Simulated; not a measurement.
## How much does the functional matter for the cell of TaN?

Start: a database entry of this compound, its volume slightly rescaled.

```
CELL_PARAMETERS angstrom
1.46835 2.54326 0.00000
-1.46835 2.54326 0.00000
0.00000 0.00000 2.88173
ATOMIC_POSITIONS crystal
N 0.00000 0.00000 0.00000
Ta 0.33330 0.33340 0.50000
```

Atoms and cell were relaxed at zero pressure with plane-wave PAW DFT (one set of PAW datasets, made under PBE, for all functionals; 420 eV, r2SCAN 500 eV; 12×12×10 Γ-centred mesh, fermi-dirac occupations of width 0.020 eV; no spin polarisation, no spin-orbit coupling, no dispersion correction), keeping the symmetry (P-6m2, No. 187).

Four functionals were used, LDA, PBEsol, PBE and r2SCAN. Their relaxed conventional cells, unnamed:

| run | a (Å) | c (Å) | volume (Å³/atom) |
| --- | --- | --- | --- |
| A | 2.907 | 2.851 | 10.43 |
| B | 2.936 | 2.884 | 10.77 |
| C | 2.924 | 2.871 | 10.63 |
| D | 2.950 | 2.898 | 10.92 |

**Question.** Which run is LDA's and which PBE's?

**Answer.** A is LDA, which overbinds and gives the smallest cell, and D is PBE, as a rule the largest. Of the two between, C is PBEsol and B is r2SCAN, an order that varies from crystal to crystal. Formation energies in eV an atom: LDA -1.545, PBEsol -1.337, PBE -1.133, r2SCAN -1.337.

Caveats: each relaxation keeps the start's symmetry, so a distorted cell may lie lower; computed cells are at 0 K with fixed nuclei; no spin-orbit coupling, which moves formation energies of heavy elements; formation energies are at zero smearing against the elements' usual phases under the same functional, gases as free molecules, uncorrected.

Time and hardware: 5 timed runs behind this (inputs of 2 atoms) needed 10 to 12 s of wall time each (median 11 s), on 2 threads of Intel Xeon Platinum 8488C (Sapphire Rapids). Launch command: `dft run input.yaml --threads 2 --pin off --max-ram 5632MiB --backend cpu --events-out ev --progress --plain --runs-dir out`. The hosts were shared, and the program was a development build.
